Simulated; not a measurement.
Crystal: SnS.

```xyz
2
Lattice="0.0000 2.9000 2.9000 2.9000 0.0000 2.9000 2.9000 2.9000 0.0000" Properties=species:S:1:pos:R:3 pbc="T T T"
Sn    2.9000    2.9000    2.9000
S     0.0000    0.0000    0.0000
```

Measurements of this composition are mostly on another form, of space group No. 62.

Base run:

- Program: an electronic-structure code
- Functional: LDA
- Potentials or basis: all-electron LAPW, scalar-relativistic
- Cutoff: 182 eV (chosen from the basis error)
- Basis error allowed: 0.001 eV/atom
- k mesh: 8 × 8 × 8
- Occupations: fermi-dirac, width 0.05 eV
- Spin: no spin polarisation

Its results: pressure -3.4 GPa.

Problem. The run is repeated on the same cell with these changes: functional from LDA to PBE. What comes out?

Solution. Pressure 1.3 GPa.

PBE binds less tightly than LDA, so the same cell stands under more pressure.

Wall times with 2 atoms in the input: LDA band structure, 9.1 s; PBE band structure, 9.5 s. They ran on one thread of Arm Neoverse V1. The times give a sense of scale, and aren't a controlled comparison. The hosts were shared, and the program was a development build.
